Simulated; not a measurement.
The system is VSe2.

```xyz
3
Lattice="3.3550 0.0000 0.0000 -1.6775 2.9055 0.0000 0.0000 0.0000 6.1340" Properties=species:S:1:pos:R:3 pbc="T T T"
Se    1.6775    0.9685    4.6005
Se    0.0000    1.9370    1.5335
V     0.0000    0.0000    0.0000
```

Base run:

```yaml
Program: an electronic-structure code
Functional: PBEsol
Potentials_or_basis: built-in PAW
Cutoff: "420 eV (not typed: the program's choice for these potentials)"
k_mesh: 8 × 8 × 4
Occupations: fermi-dirac, width 0.05 eV
Spin: collinear spin, ferromagnetic start
Starting_moments: "[0.0, 0.0, 4.0] μB"
Fixed_moment: 4 μB
```

Its results: pressure 10.0 GPa; site moments Se +0.43; V +2.12 μB; largest force 1.323 eV/Å.

After a change of settings the same cell gave: pressure 2.0 GPa; site moments Se +0.08; V +1.42 μB; largest force 0.456 eV/Å. Which change was it?
A. fixed moment from 4 μB to 2 μB; moments at the start from [0.0, 0.0, 4.0] to [0.0, 0.0, 2.0]
B. fixed moment from 4 μB to 0.5 μB; moments at the start from [0.0, 0.0, 4.0] to [0.0, 0.0, 0.5]
C. fixed moment from 4 μB to 1.5 μB; moments at the start from [0.0, 0.0, 4.0] to [0.0, 0.0, 1.5]
D. fixed moment from 4 μB to 3 μB; moments at the start from [0.0, 0.0, 4.0] to [0.0, 0.0, 3.0]

A.

Caveats: this functional lacks dispersion, which binds the layers, so the pressure and a relaxed spacing across them are unreliable; the total moment is fixed, so each spin has its own Fermi level; the PAW data sets come from PBE, with cores solved anew for the run's functional, which leaves a small shift of forces and pressure; the thresholds are loose for stress; forces of over 1 eV/Å show positions far from the minimum, so gaps and moduli don't describe the material at rest (some runs).

Timing: 7 timed runs behind this (PBEsol single point; inputs of 3 atoms) needed 4.6 to 5.7 s of wall time each (median 5 s), on 2 threads of Arm Neoverse V1. Launch command: `dft run input.yaml --threads 2 --pin off --max-ram 5632MiB --backend cpu --events-out ev --progress --plain --runs-dir out`. The hosts were shared, and the program was a development build.
